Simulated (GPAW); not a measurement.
The system is SbAs.

```xyz
2
Lattice="4.3957 0.0000 0.0000 2.5157 3.6046 0.0000 2.5157 1.3121 3.3574" Properties=species:S:1:pos:R:3 pbc="T T T"
Sb    7.2674    3.7903    2.5882
As    2.1598    1.1264    0.7692
```

The cell is a database's computed one.

* Program: GPAW 26.7.0
* Task: relaxation of cell and atoms
* Functional: BP86
* Dispersion: D3(BJ)
* Potentials or basis: PAW data sets generated in the run's folder for this functional
* Cutoff: 600 eV
* Basis: pw
* k mesh: 6 × 6 × 6
* Occupations: fermi-dirac, width 0.05 eV
* Spin: no spin polarisation

At the start: pressure -4.6 GPa; volume 26.60 Å³/atom.

Question: Where does the relaxation end?

Answer: Over 10 steps the energy falls by 53.3 meV/atom and the volume is 23.73 Å³/atom (-10.8 %); space group R3m (No. 160, to 0.05 Å).

Step by step:
| step | energy change (eV) | largest force (eV/Å) | pressure (GPa) | volume (Å³) |
| --- | --- | --- | --- | --- |
| 1 | 0.0000 | 0.0725 | -4.64 | 53.20 |
| 2 | -0.0235 | 0.1580 | -3.78 | 52.33 |
| 3 | -0.0737 | 0.4885 | 0.85 | 48.45 |
| 4 | -0.0804 | 0.4025 | 0.59 | 48.42 |
| 5 | -0.1018 | 0.0142 | 0.29 | 47.52 |
| 6 | -0.1029 | 0.0656 | 0.05 | 47.54 |
| 7 | -0.1042 | 0.1018 | -0.15 | 47.52 |
| 8 | -0.1055 | 0.0975 | -0.22 | 47.48 |
| 9 | -0.1064 | 0.0554 | -0.15 | 47.45 |
| 10 | -0.1066 | 0.0122 | -0.04 | 47.46 |

Final structure:
```xyz
2
Lattice="4.1316 -0.0996 -0.0680 2.2829 3.4451 -0.0680 2.2829 1.1906 3.2335" Properties=species:S:1:pos:R:3 pbc="T T T"
Sb    6.6521    3.4694    2.3690
As    2.0454    1.0668    0.7284
```

Caveat: the real-space grid changes only in steps as the cell moves; pairwise dispersion overbinds metals, which lowers pressure and volume.

Cost: a run of the BP86+D3(BJ) cell relaxation behind this (2 atoms in its input) needed 2.9 min (wall time) on one thread of Arm Neoverse V1. The host was shared, so the time is rough.
